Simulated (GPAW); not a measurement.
Here is a GPAW 26.7.0 calculation.

run.py

```python
from ase import Atoms
from ase.eos import EquationOfState
from ase.io import Trajectory
from ase.units import GPa
from gpaw import GPAW, PW

atoms = Atoms(['Hg', 'Se'],
              cell=[[0.0, 3.039, 3.039],
                    [3.039, 0.0, 3.039],
                    [3.039, 3.039, 0.0]],
              scaled_positions=[[0.0, 0.0, 0.0],
                                [0.75, 0.75, 0.75]],
              pbc=True)

traj = Trajectory('eos.traj', 'w')
volumes, energies = [], []
for x in [0.94, 0.96, 0.98, 1.0, 1.02, 1.04, 1.06]:
    a = atoms.copy()
    a.set_cell(atoms.cell * x**(1 / 3), scale_atoms=True)
    calc = GPAW(mode=PW(600),
                xc={'name': 'BEEF-vdW', 'backend': 'libvdwxc'},
                kpts={'size': (6, 6, 6), 'gamma': True},
                occupations={'name': 'fermi-dirac', 'width': 0.05},
                nbands=18,
                convergence={'density': 1e-05, 'energy': 1e-05},
                maxiter=150,
                txt=f'eos-{x:.2f}.txt')
    a.calc = calc
    energies.append(a.get_potential_energy(force_consistent=True))
    volumes.append(a.get_volume())
    calc.write(f'eos-{x:.2f}.gpw')
    traj.write(a)
    print(f'{x:.2f} {volumes[-1]:10.4f} A^3 {energies[-1]:14.6f} eV', flush=True)

v0, e0, B = EquationOfState(volumes, energies, eos='birchmurnaghan').fit()
print(f'V0 = {v0:.4f} A^3, E0 = {e0:.6f} eV, B0 = {B / GPa:.2f} GPa')
```

Potentials or basis: GPAW PAW data sets (gpaw-data 1.2.1), pw.

Command:

```console
$ OMP_NUM_THREADS=1 python run.py
```

(1) Estimate the bulk modulus.

(2) What does it give for the equilibrium volume?

Results:

(1) 33 GPa (rough).

(2) 32.47 Å³/atom (rough: see the caveat).

Caveat: the minimum lies near or beyond the end of the volumes run; the PAW data sets were made with another functional, which shifts forces and pressure a little.

Run time: the BEEF-vdW equation of state behind this (2 atoms in its input) took 72 s (wall time) on one thread of Arm Neoverse V2. The host was shared with other jobs, which can slow a run.
